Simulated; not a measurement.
**SiO2: energy along a strain**

SiO2, I-42d, a = 5.027 Å, c = 7.379 Å. This isn't the usual stable structure of the compound. The program: PBE, PAW, 420 eV, Γ-centred 6×6×6 mesh on 6 atoms, Gaussian smearing 0.05 eV; no spin polarisation. Cell vectors (Å): -2.513 2.513 3.689; 2.513 -2.513 3.689; 2.513 2.513 -3.689. The cell is strained by x per cent times the pattern (0 0 0 0 0 1) in the order xx yy zz yz xz xy (engineering shears), with fractional coordinates held. y is the free energy over the start, V0 = 15.537 Å³/atom. Symmetry makes y even in x.

| x (%) | y (meV/atom) |
| --- | --- |
| -6.00 | ? |
| -3.00 | 3.36 |
| 0.00 | 0.00 |
| 0.75 | 0.22 |
| 1.50 | 0.83 |
| 2.25 | 1.89 |
| 3.75 | 5.28 |
| 4.50 | 7.57 |
| 5.25 | 10.30 |

Q: Fit y = c2 x² + c4 x⁴ to the other rows, get the stiffness along the pattern, and predict the missing energy.

A: Least squares on the rows shown. y = 0.3747 x² − 3.402×10⁻⁵ x⁴. The clamped-ion stiffness p·C·p = 2 × 3.747 eV × 160.2 / 15.537 Å³ = 77 GPa, which is C66 in these axes. At x = -6.00 the fit asked for gives 13.45 meV/atom. The run gave 13.42 meV/atom, so the fit is 0.03 meV/atom too high, a small miss on the scale of the series.

Cost: 9 of the runs behind this (PBE single point; inputs of 6 atoms) needed 4.7 to 9.8 s of wall time each (median 6.9 s), on one thread of Arm Neoverse V2. Launch command: `dft run input.yaml --threads 1 --pin off --max-ram 2560MiB --backend cpu --events-out ev --progress --plain --runs-dir out`. The hosts were shared, so the times are rough. The program was a development build.
